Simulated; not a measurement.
Here is a calculation.

File input.yaml:

```yaml
crystal:
  lattice:
    - [0.0, 2.843, 2.843]
    - [2.843, 0.0, 2.843]
    - [2.843, 2.843, 0.0]
  atoms:
    - { symbol: Ca, position: [0.0, 0.0, 0.0] }
    - { symbol: S, position: [0.5, 0.5, 0.5] }
kpoints:
  mp_grid: { grid: [8, 8, 8] }
scf:
  occupations: { method: fermi_dirac, width: 0.05 }
hamiltonian:
  xc: pbesol
  pseudopotentials: { kind: all_electron, lapw: { basis_error: 0.001 } }
output:
  forces: true
  stress: true
relax:
  f_tol: 0.005
  max_steps: 60
  cell: { p_target: 5 }
```

Potentials or basis: all-electron LAPW, scalar-relativistic.

The run is started by

```sh
$ dft run input.yaml --threads 1 --pin off --max-ram 3072MiB --backend cpu --events-out ev --progress --plain --runs-dir out
```

Predict the space group after relaxing (to 0.05 Å).

Fm-3m (No. 225).

Estimate the band gap on the k mesh.

1.96 eV.

Estimate the relaxed cell.

a = 3.892 Å, b = 3.892 Å, c = 3.892 Å, α = 60.00°, β = 60.00°, γ = 60.00°.

The path:
| step | energy change (eV) | largest force (eV/Å) | volume (Å³) |
| --- | --- | --- | --- |
| 1 | 0.0000 | 0.0000 | 45.96 |
| 2 | 0.1317 | 0.0000 | 39.57 |
| 3 | 0.0287 | 0.0000 | 41.97 |
| 4 | 0.0371 | 0.0000 | 41.68 |
| 5 | 0.0371 | 0.0000 | 41.68 |

A k mesh can miss the band edges. Expect the measured gap to be larger: semilocal functionals such as PBEsol lack the derivative discontinuity.

Cost: the PBEsol cell relaxation behind this (2 atoms in its input) needed 13 s of wall time on one thread of Intel Xeon Platinum 8375C (Ice Lake), with a peak memory of 0.3 GiB. The host was shared, so the time is rough. The program was a development build.
